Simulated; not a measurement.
# RbHO: a single-point run

The task is a single-point run on RbHO. The structure is shown as the input types it.

Program: an electronic-structure code. Level of theory: density functional or hybrid calculation with the settings of its input, plane waves (as first typed). These are calculated values, not measurements.

## 1. The starting structure

Symmetry: P2_1/m, No. 11, monoclinic system. Conventional cell: a = 4.156 Å, b = 4.180 Å, c = 5.966 Å, α = 90.00°, β = 103.62°, γ = 90.00°. Around Rb (site symmetry m) lie 5 O at 2.79 to 3.03 Å and 3 H at 2.79 to 2.97 Å. H (site symmetry m) is surrounded by 1 O at 0.96 Å. O (site symmetry m) is surrounded by 1 H at 0.96 Å.

Coordinates:

```
CELL_PARAMETERS angstrom
4.15638 0.00000 0.01568
0.00000 4.18015 0.00000
-1.42689 0.00000 5.79279
ATOMIC_POSITIONS crystal
Rb 0.17468 0.25000 0.28763
Rb 0.82532 0.75000 0.71237
H 0.47628 0.25000 0.91677
H 0.52372 0.75000 0.08323
O 0.32295 0.25000 0.76817
O 0.67705 0.75000 0.23183
```

## 2. Input and run

The input, input.yaml:

```yaml
crystal:
  lattice:
    - [4.15638349, 0.0, 0.0156791231]
    - [0.0, 4.1801497229, 0.0]
    - [-1.4268924611, 0.0, 5.7927927751]
  atoms:
    - { symbol: Rb, position: [0.174676441, 0.25, 0.287628232] }
    - { symbol: Rb, position: [0.825323559, 0.75, 0.712371768] }
    - { symbol: H, position: [0.4762805619, 0.25, 0.9167712073] }
    - { symbol: H, position: [0.5237194381, 0.75, 0.0832287927] }
    - { symbol: O, position: [0.3229519655, 0.25, 0.7681697335] }
    - { symbol: O, position: [0.6770480345, 0.75, 0.2318302665] }
kpoints:
  mp_grid: { grid: [4, 4, 4] }
hamiltonian:
  xc: r2scan
scf:
  occupations: { method: fixed }
  n_extra_bands: 5
  mixing: { beta: 0.005 }
  max_iter: 57
output:
  forces: true
  stress: true
  eigenvalues: true
```

Command:

```
$ dft run input.yaml --threads 4 --pin off --max-ram 4608MiB --backend cpu --events-out ev --progress --plain --runs-dir out
```

Q: Will this input give a usable result? If not, why, and what should change?

The program finished normally. That alone doesn't make the input a sound one.

In the input, scf.mixing.beta is 0.005. What could go wrong: mixing too weak. Here it converged all the same; such a setting changes the road, not the converged state.

The test: delete scf.mixing.beta (the default then holds).

Of two timed runs behind this (inputs of 6 atoms), the shorter needed 3.5 s of wall time and the longer 8 s, on 4 threads of Intel Xeon Platinum 8488C (Sapphire Rapids). Of these: r2SCAN single point, 3.5 s. The hosts were shared, and the program was a development build.
